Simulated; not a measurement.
# Ge: vibrations against volume

The task, for Ge: follow the modes with volume.

Program: an electronic-structure code. Level of theory: DFT LDA, scalar-relativistic, plane waves, PAW. These are calculated values, not measurements.

2 further runs of the same task are left out: 2 set aside as unsound or not needed.

**The experiment to reproduce.**

The values are for bulk germanium in the cubic diamond structure (Fd-3m); all but the Raman line are taken from reference works and serve as general guides rather than fine tests. The room-temperature lattice constant is 0.5658 nm [5] and the density at 298 K is 5.3234 g/cm³ [6]; the two agree to within 0.1%. At room temperature the linear thermal expansion coefficient is 5.8 × 10⁻⁶ /K and the specific heat is 0.31 J/(g K) [7]. The room-temperature elastic constants are C11 = 1.289, C12 = 0.483 and C44 = 0.671, in units of 10¹² dyn/cm² [3]. Coherent inelastic neutron scattering at room temperature puts the zone-centre optical phonon at 9.02 ± 0.02 THz [1]. Micro-Raman scattering with 488 nm excitation gives 301 cm⁻¹ for the same mode in a bulk reference sample [8], which agrees within the neutron uncertainty. At X the neutron frequencies are 2.38 ± 0.02 THz (TA), 7.14 ± 0.02 THz (the degenerate LA/LO mode) and 8.17 ± 0.03 THz (TO) [1]. At L they are 1.87 ± 0.02 THz (TA), 6.63 ± 0.04 THz (LA), 7.27 ± 0.02 THz (the optical mode of L1 symmetry) and 8.55 ± 0.03 THz (TO) [1].

The fundamental gap is indirect, from Γ8 to L6, and magnetotransmission at 1.5 K gives 0.744 ± 0.001 eV [4]. The 1S indirect exciton, measured at 2.1 and 5.1 K, lies at 0.74046 ± 0.00003 eV [4], lower by the exciton binding energy of roughly 4 meV, so it is not itself the band gap. The direct gap at Γ, from magnetoabsorption, is 0.898 ± 0.001 eV at 1.5 K and 0.805 ± 0.001 eV at 293 K [4], a fall of 0.093 eV on warming. Electroreflectance at 10 K gives a valence-band spin-orbit splitting of 0.297 eV [4]. A static calculation without spin-orbit coupling misses the rise of the valence-band top by a third of this splitting, about 0.1 eV, as well as the zero-point lowering of the gaps, and both omissions make its gaps larger. The pressure coefficients are 5 × 10⁻⁶ eV cm²/kgf for the indirect gap and 12 × 10⁻⁶ eV cm²/kgf for the direct gap [9], or about 0.05 and 0.12 eV/GPa. The static dielectric constant at room temperature is 16.0 [7].

Cyclotron and magnetophonon resonance over 30–100 K give electron masses at the L minimum of 0.0807 ± 0.0008 m0 (transverse) and 1.57 ± 0.03 m0 (longitudinal) [2]. At 30 K the electron mass at Γ is 0.0380 ± 0.0005 m0 from piezomagnetoreflectance, and the split-off hole mass is 0.095 ± 0.007 m0 from piezomagnetoabsorption [2]. Cyclotron resonance at 4 K, with the field along [100], [110] and [111] in turn, gives heavy-hole masses of 0.284 ± 0.001, 0.352 ± 0.004 and 0.376 ± 0.001 m0, and light-hole masses of 0.0438 ± 0.0003, 0.0430 ± 0.0003 and 0.0426 ± 0.0002 m0 [2]. These hole masses describe orbits around the field direction, not the band curvature along it.

Sources

[1] a printed reference work, on heat capacities and phonon frequencies of group IV semiconductors
[2] a printed reference work, on effective masses and transport in group IV semiconductors
[3] a printed reference work, on silicon and semiconductor properties for mechanical sensors
[4] a printed reference work, on band gaps and excitons of Group IV semiconductors
[5] a printed reference work, on introduction to compound semiconductors and their properties
[6] a printed reference work, on unit conversions and silicon and germanium properties
[7] a printed reference work, on semiconductor property tables for germanium, silicon, gallium arsenide
[8] "Defect-free high Sn-content GeSn on insulator grown by rapid melting growth" (2016, doi:10.1038/srep38386)
[9] a printed reference work, on pressure dependence of semiconductor energy gaps

Compared below:

From “Defect-free high Sn-content GeSn on insulator grown by rapid melting growth”, 2016, pmc:5150248, for a bulk crystal of Ge at 300 K: Raman line 301 cm⁻¹.

How close the calculation comes is told below.

**1. Starting point**

It takes space group Fd-3m (No. 227, cubic). Conventional cell: a = 5.624 Å, b = 5.624 Å, c = 5.624 Å, α = 90.00°, β = 90.00°, γ = 90.00°. Ge (site symmetry -43m) is surrounded by 4 Ge at 2.44 Å.

As a file:

```cif
data_structure
_symmetry_space_group_name_H-M 'P 1'
_symmetry_Int_Tables_number 1
_cell_length_a 3.9765
_cell_length_b 3.9765
_cell_length_c 3.9765
_cell_angle_alpha 60.000
_cell_angle_beta 60.000
_cell_angle_gamma 60.000
_cell_volume 44.46
loop_
_atom_site_label
_atom_site_type_symbol
_atom_site_fract_x
_atom_site_fract_y
_atom_site_fract_z
_atom_site_occupancy
Ge1 Ge 0.50000 0.50000 0.50000 1
Ge2 Ge 0.75000 0.75000 0.75000 1
```

This cell was relaxed beforehand with the same method: volume 22.23 Å³/atom, gap on the mesh none (metal).

**2. Phonons at Γ, at rest**

The input, input.yaml:

```yaml
crystal:
  lattice:
    - [0.0, 2.8118106236, 2.8118106236]
    - [2.8118106236, 0.0, 2.8118106236]
    - [2.8118106236, 2.8118106236, 0.0]
  atoms:
    - { symbol: Ge, position: [0.5, 0.5, 0.5] }
    - { symbol: Ge, position: [0.75, 0.75, 0.75] }
basis:
  ecutwfc: 420
kpoints:
  mp_grid: { grid: [14, 14, 14] }
hamiltonian:
  xc: lda
scf:
  occupations: { method: fermi_dirac, width: 0.15 }
output:
  eigenvalues: true
phonons:
  method: dfpt
  eigenvectors: true
```

Command:

```bash
dft run input.yaml --threads 1 --pin off --max-ram 3072MiB --backend cpu --events-out ev --progress --plain --runs-dir out
```

Standard output (excerpt; [...] marks lines left out):

```text
Warning: RAYON_NUM_THREADS=1 ignored (pool sized by the plan → 1); use --threads N
zone centre: on kpoints.mp_grid the ground state, and the responses unless they are solved on pairs of k-points, stand on 244 of the mesh's 2744 k-points, reduced under 8 symmetry operations, with k and −k counted as one. Each operation leaves every solved displacement unchanged or reverses it
[...]
Pseudopotentials: kind: paw
Pseudopotential: Ge, paw, valence charge 14, recommended cutoff 420 eV (normal), Ge.paw
Functional definition: SPW92
[...]
Crystal: 2 atoms, lattice volume = 44.462 Å³
Basis set: ecut = 420 eV, 893 PW (Γ), exchange–correlation on 64×64×64 points (8 copies of the dense FFT grid, shifted against one another)
Bands: 18, of which v1, the nominal top of the filled ones, is band 14 counted from 1 (13 counted from 0)
Symmetry: 48 space group operations
k-points: 244 of 2744 (irreducible under 8 space group operations, time reversal used)
[...]
SCF iter   1: F=—  HF=-8431.444937 eV  |F-HF|=—  |Δ(HF+E_count)|=         —  Δρ=5.06e-3  dr2=4.51e-3  ethr=1.77e-3  ⟨swp⟩=5.2  Hψ=20202  notcnv=0
[...]
SCF iter  10: F=-8431.442808 eV  HF=-8431.442808 eV  |F-HF|=1.82e-12  |Δ(HF+E_count)|=  1.40e-10  Δρ=2.52e-8  dr2=1.15e-13  ethr=1.00e-12  ⟨swp⟩=4.0  Hψ=20190  notcnv=0
[...]
SCF converged after 10 iterations
Free energy (F): -8431.442808 eV
[...]
E sigma→0 (E₀):  -8431.438973 eV
Entropy (-TS):   -0.007668 eV (-3.834 meV/atom)
Fermi energy:    8.566801 eV
[...]
--- Band table (eV; the first three rows and the last of 244) ---
  k-point 0: bands = ["-16.4498", "-16.4498", "-16.4498", "-16.4119", "-16.4119", "-16.1906", "-16.1906", "-16.1906", "-16.1763", "-16.1763", "-4.4564", "8.4761", "8.5002", "8.5002", "8.5002", "11.0370", "11.0370", "11.0370"]
[...]
--- Phonons (Γ-DFPT): 1 representative perturbation + reference, on 244 of 2744 k-points (Σ response iterations 3) ---
  k mesh reduced under 8 symmetry operations, with k and −k counted as one. Each operation leaves every solved displacement unchanged or reverses it
  ASR residual: 1.037e-5 → 0.000e0 eV/Å²; symmetrization residual: 7.044e-13 eV/Å²
  ASR residual per site (eV/Å²): 1.04e-5 1.04e-5
  Γ frequencies (cm⁻¹): 0.00 0.00 0.00 287.29 287.29 287.29
  non-analytic LO–TO correction: not included (Born effective charges unavailable; polar crystals: no LO–TO splitting at Γ)
```

Wall time 28 s (1 thread of AMD EPYC 7R43 (Zen 3), shared host); peak memory 0.9 GiB.

Optical levels at the zone centre, without the three acoustic modes (i: imaginary):

```csv
cm⁻¹,meV,modes
287,35.6,3
```

Displacements in the lowest optical mode (287 cm⁻¹), eigenvector over the root of the mass, scaled so that the longest move is 1. It is one member of a degenerate level, so its direction within the level is arbitrary.

```csv
atom,x,y,z
Ge1,0.00,0.00,1.00
Ge2,0.00,0.00,-1.00
```

**3. The cell at 0.98 of its volume**

The input, input.yaml:

```yaml
crystal:
  lattice:
    - [0.0, 2.7929388427, 2.7929388427]
    - [2.7929388427, 0.0, 2.7929388427]
    - [2.7929388427, 2.7929388427, 0.0]
  atoms:
    - { symbol: Ge, position: [0.5, 0.5, 0.5] }
    - { symbol: Ge, position: [0.75, 0.75, 0.75] }
basis:
  ecutwfc: 420
kpoints:
  mp_grid: { grid: [14, 14, 14] }
hamiltonian:
  xc: lda
scf:
  occupations: { method: fermi_dirac, width: 0.15 }
output:
  forces: true
  stress: true
  eigenvalues: true
```

Command:

```bash
dft run input.yaml --threads 1 --pin off --max-ram 3072MiB --backend cpu --events-out ev --progress --plain --runs-dir out
```

Standard output (excerpt; [...] marks lines left out):

```text
Warning: RAYON_NUM_THREADS=1 ignored (pool sized by the plan → 1); use --threads N
[...]
[... 3 set-up lines as earlier in the session ...]
[...]
Crystal: 2 atoms, lattice volume = 43.573 Å³
Basis set: ecut = 420 eV, 869 PW (Γ)
Bands: 18, of which v1, the nominal top of the filled ones, is band 14 counted from 1 (13 counted from 0)
[... 1 set-up line as earlier in the session ...]
Space group: Fd-3m (ITA 227), of the structure as read, at distance tolerance 3.5e-5 Å
k-points: 104 of 2744
[...]
SCF iter   1: F=—  HF=-8431.440878 eV  |F-HF|=—  |Δ(HF+E_count)|=         —  Δρ=5.00e-3  dr2=4.22e-3  ethr=1.77e-3  ⟨swp⟩=5.2  Hψ=8608  notcnv=0
[...]
SCF iter   8: F=-8431.438717 eV  HF=-8431.438717 eV  |F-HF|=2.09e-8  |Δ(HF+E_count)|=   2.26e-7  Δρ=6.10e-6  dr2=8.81e-9  ethr=3.57e-10  ⟨swp⟩=4.0  Hψ=6662  notcnv=0
[...]
SCF converged after 8 iterations
Free energy (F): -8431.438717 eV
[...]
E sigma→0 (E₀):  -8431.435085 eV
Entropy (-TS):   -0.007264 eV (-3.632 meV/atom)
Fermi energy:    8.857755 eV
[...]
--- Forces (eV/Å), atoms counted from 1 ---
  atom   1  Ge     0.00000000    -0.00000000    -0.00000000
  atom   2  Ge    -0.00000000    -0.00000000    -0.00000000
[...]
--- Stress (GPa, compression-positive) ---
        1.503463      -0.000000       0.000000
       -0.000000       1.503463      -0.000000
       -0.000000      -0.000000       1.503463
  P = ⅓ Tr σ = 1.5035 GPa (15.035 kbar)
--- Band table (eV; the first three rows and the last of 104) ---
  k-point 0: bands = ["-16.2072", "-16.2072", "-16.2072", "-16.1676", "-16.1676", "-15.9347", "-15.9347", "-15.9347", "-15.9183", "-15.9183", "-4.3397", "8.7754", "8.7754", "8.7754", "8.9380", "11.3203", "11.3203", "11.3203"]
[...]
```

Wall time 3.5 s (1 thread of AMD EPYC 7R43 (Zen 3), shared host); peak memory 0.38 GiB.

**4. Phonons at Γ at 0.98 V**

input.yaml: that of step 3 with these lines changed.

```diff
@@ -17,4 +17,5 @@
 output:
-  forces: true
-  stress: true
   eigenvalues: true
+phonons:
+  method: dfpt
+  eigenvectors: true
```

Command:

```bash
dft run input.yaml --threads 1 --pin off --max-ram 3072MiB --backend cpu --events-out ev --progress --plain --runs-dir out
```

Standard output (excerpt; [...] marks lines left out):

```text
Warning: RAYON_NUM_THREADS=1 ignored (pool sized by the plan → 1); use --threads N
zone centre: on kpoints.mp_grid the ground state, and the responses unless they are solved on pairs of k-points, stand on 244 of the mesh's 2744 k-points, reduced under 8 symmetry operations, with k and −k counted as one. Each operation leaves every solved displacement unchanged or reverses it
[...]
[... 3 set-up lines as earlier in the session ...]
[...]
Crystal: 2 atoms, lattice volume = 43.573 Å³
Basis set: ecut = 420 eV, 869 PW (Γ), exchange–correlation on 64×64×64 points (8 copies of the dense FFT grid, shifted against one another)
Bands: 18, of which v1, the nominal top of the filled ones, is band 14 counted from 1 (13 counted from 0)
[... 1 set-up line as earlier in the session ...]
[...]
SCF converged after 10 iterations
Free energy (F): -8431.438718 eV
[...]
E sigma→0 (E₀):  -8431.435086 eV
Entropy (-TS):   -0.007264 eV (-3.632 meV/atom)
Fermi energy:    8.857721 eV
[...]
--- Band table (eV; the first three rows and the last of 244) ---
  k-point 0: bands = ["-16.2075", "-16.2075", "-16.2075", "-16.1679", "-16.1679", "-15.9349", "-15.9349", "-15.9349", "-15.9186", "-15.9186", "-4.3397", "8.7754", "8.7754", "8.7754", "8.9379", "11.3203", "11.3203", "11.3203"]
[...]
--- Phonons (Γ-DFPT): 1 representative perturbation + reference, on 244 of 2744 k-points (Σ response iterations 3) ---
  k mesh reduced under 8 symmetry operations, with k and −k counted as one. Each operation leaves every solved displacement unchanged or reverses it
  ASR residual: 5.751e-6 → 0.000e0 eV/Å²; symmetrization residual: 8.687e-13 eV/Å²
  ASR residual per site (eV/Å²): 5.75e-6 5.75e-6
  Γ frequencies (cm⁻¹): 0.00 0.00 0.00 294.31 294.31 294.31
  non-analytic LO–TO correction: not included (Born effective charges unavailable; polar crystals: no LO–TO splitting at Γ)
```

Wall time 28 s (1 thread of AMD EPYC 7R43 (Zen 3), shared host); peak memory 0.9 GiB.

Optical levels at the zone centre, without the three acoustic modes (i: imaginary):

```csv
cm⁻¹,THz,modes
294,8.82,3
```

**5. The cell at 1.02 of its volume**

The input, input.yaml:

```yaml
crystal:
  lattice:
    - [0.0, 2.8304324287, 2.8304324287]
    - [2.8304324287, 0.0, 2.8304324287]
    - [2.8304324287, 2.8304324287, 0.0]
  atoms:
    - { symbol: Ge, position: [0.5, 0.5, 0.5] }
    - { symbol: Ge, position: [0.75, 0.75, 0.75] }
basis:
  ecutwfc: 420
kpoints:
  mp_grid: { grid: [14, 14, 14] }
hamiltonian:
  xc: lda
scf:
  occupations: { method: fermi_dirac, width: 0.15 }
output:
  forces: true
  stress: true
  eigenvalues: true
```

Command:

```bash
dft run input.yaml --threads 1 --pin off --max-ram 3072MiB --backend cpu --events-out ev --progress --plain --runs-dir out
```

Standard output (excerpt; [...] marks lines left out):

```text
Warning: RAYON_NUM_THREADS=1 ignored (pool sized by the plan → 1); use --threads N
[...]
[... 3 set-up lines as earlier in the session ...]
[...]
Crystal: 2 atoms, lattice volume = 45.351 Å³
Basis set: ecut = 420 eV, 893 PW (Γ)
Bands: 18, of which v1, the nominal top of the filled ones, is band 14 counted from 1 (13 counted from 0)
[... 1 set-up line as earlier in the session ...]
Space group: Fd-3m (ITA 227), of the structure as read, at distance tolerance 3.6e-5 Å
k-points: 104 of 2744
[...]
SCF iter   1: F=—  HF=-8431.441057 eV  |F-HF|=—  |Δ(HF+E_count)|=         —  Δρ=5.12e-3  dr2=4.85e-3  ethr=1.77e-3  ⟨swp⟩=5.3  Hψ=8577  notcnv=0
[...]
SCF iter   8: F=-8431.439013 eV  HF=-8431.439013 eV  |F-HF|=9.42e-9  |Δ(HF+E_count)|=   2.77e-7  Δρ=4.23e-6  dr2=3.78e-9  ethr=3.57e-10  ⟨swp⟩=4.6  Hψ=7590  notcnv=0
[...]
SCF converged after 8 iterations
Free energy (F): -8431.439013 eV
[...]
E sigma→0 (E₀):  -8431.434934 eV
Entropy (-TS):   -0.008157 eV (-4.078 meV/atom)
Fermi energy:    8.285833 eV
[...]
--- Forces (eV/Å), atoms counted from 1 ---
  atom   1  Ge    -0.00000000     0.00000000    -0.00000000
  atom   2  Ge    -0.00000000     0.00000000    -0.00000000
[...]
--- Stress (GPa, compression-positive) ---
       -1.340634       0.000000       0.000000
       -0.000000      -1.340634       0.000000
        0.000000      -0.000000      -1.340634
  P = ⅓ Tr σ = -1.3406 GPa (-13.406 kbar)
--- Band table (eV; the first three rows and the last of 104) ---
  k-point 0: bands = ["-16.6840", "-16.6840", "-16.6840", "-16.6476", "-16.6476", "-16.4373", "-16.4373", "-16.4373", "-16.4248", "-16.4248", "-4.5686", "8.0318", "8.2363", "8.2363", "8.2363", "10.7642", "10.7642", "10.7642"]
[...]
```

Wall time 3.1 s (1 thread of AMD EPYC 7R43 (Zen 3), shared host); peak memory 0.39 GiB.

**6. Phonons at Γ at 1.02 V**

input.yaml: that of step 5 with these lines changed.

```diff
@@ -17,4 +17,5 @@
 output:
-  forces: true
-  stress: true
   eigenvalues: true
+phonons:
+  method: dfpt
+  eigenvectors: true
```

Command:

```bash
dft run input.yaml --threads 1 --pin off --max-ram 3072MiB --backend cpu --events-out ev --progress --plain --runs-dir out
```

Standard output (excerpt; [...] marks lines left out):

```text
Warning: RAYON_NUM_THREADS=1 ignored (pool sized by the plan → 1); use --threads N
zone centre: on kpoints.mp_grid the ground state, and the responses unless they are solved on pairs of k-points, stand on 244 of the mesh's 2744 k-points, reduced under 8 symmetry operations, with k and −k counted as one. Each operation leaves every solved displacement unchanged or reverses it
[...]
[... 3 set-up lines as earlier in the session ...]
[...]
Crystal: 2 atoms, lattice volume = 45.351 Å³
Basis set: ecut = 420 eV, 893 PW (Γ), exchange–correlation on 64×64×64 points (8 copies of the dense FFT grid, shifted against one another)
Bands: 18, of which v1, the nominal top of the filled ones, is band 14 counted from 1 (13 counted from 0)
[... 1 set-up line as earlier in the session ...]
[...]
SCF converged after 10 iterations
Free energy (F): -8431.439014 eV
[...]
E sigma→0 (E₀):  -8431.434936 eV
Entropy (-TS):   -0.008157 eV (-4.078 meV/atom)
Fermi energy:    8.285817 eV
[...]
--- Band table (eV; the first three rows and the last of 244) ---
  k-point 0: bands = ["-16.6842", "-16.6842", "-16.6842", "-16.6478", "-16.6478", "-16.4375", "-16.4375", "-16.4375", "-16.4250", "-16.4250", "-4.5687", "8.0318", "8.2363", "8.2363", "8.2363", "10.7642", "10.7642", "10.7642"]
[...]
--- Phonons (Γ-DFPT): 1 representative perturbation + reference, on 244 of 2744 k-points (Σ response iterations 3) ---
  k mesh reduced under 8 symmetry operations, with k and −k counted as one. Each operation leaves every solved displacement unchanged or reverses it
  ASR residual: 1.098e-5 → 0.000e0 eV/Å²; symmetrization residual: 1.261e-12 eV/Å²
  ASR residual per site (eV/Å²): 1.10e-5 1.10e-5
  Γ frequencies (cm⁻¹): 0.00 0.00 0.00 280.42 280.42 280.42
  non-analytic LO–TO correction: not included (Born effective charges unavailable; polar crystals: no LO–TO splitting at Γ)
```

Wall time 28 s (1 thread of AMD EPYC 7R43 (Zen 3), shared host); peak memory 0.91 GiB.

Optical levels at the zone centre, without the three acoustic modes (i: imaginary):

```csv
cm⁻¹,THz,modes
280,8.41,3
```

**7. How the modes move with volume**

γ = −d ln ν / d ln V from the cells at 0.98 and 1.02 of the volume, modes matched by rank (crossings can mismatch them); frequencies in cm⁻¹:

```csv
0.98 V,V,1.02 V,γ
294,287,280,1.21
```

The strained cells stand under 1.50 and -1.34 GPa, so B = −dP/d ln V ≈ 71 GPa.

**8. Results**

```
                           quantity                    value
                 optical modes at Γ                 287 cm⁻¹
       optical modes at Γ at 0.98 V                 294 cm⁻¹
       optical modes at Γ at 1.02 V                 280 cm⁻¹
bulk modulus from the two pressures                   71 GPa
          mode Grüneisen parameters  1.21 to 1.21, mean 1.21
```

In words: All optical modes at Γ are real, so no distortion that keeps the cell lowers the energy to second order; that says nothing of other wave vectors. Measured lines, each beside the nearest calculated frequency (matched by position alone): 301 measured, 287 calculated cm⁻¹; the first is 301 cm⁻¹ (300 K; “Defect-free high Sn-content GeSn on insulator grown by rapid melting growth”, 2016, pmc:5150248). All real modes stiffen on compression; these are zone-centre modes alone. For a metal these values are sensitive to the k mesh.

Real Ge has a narrow gap, which semilocal functionals close or nearly close; near the undistorted cell a metallic reading is the functional's, not the solid's.
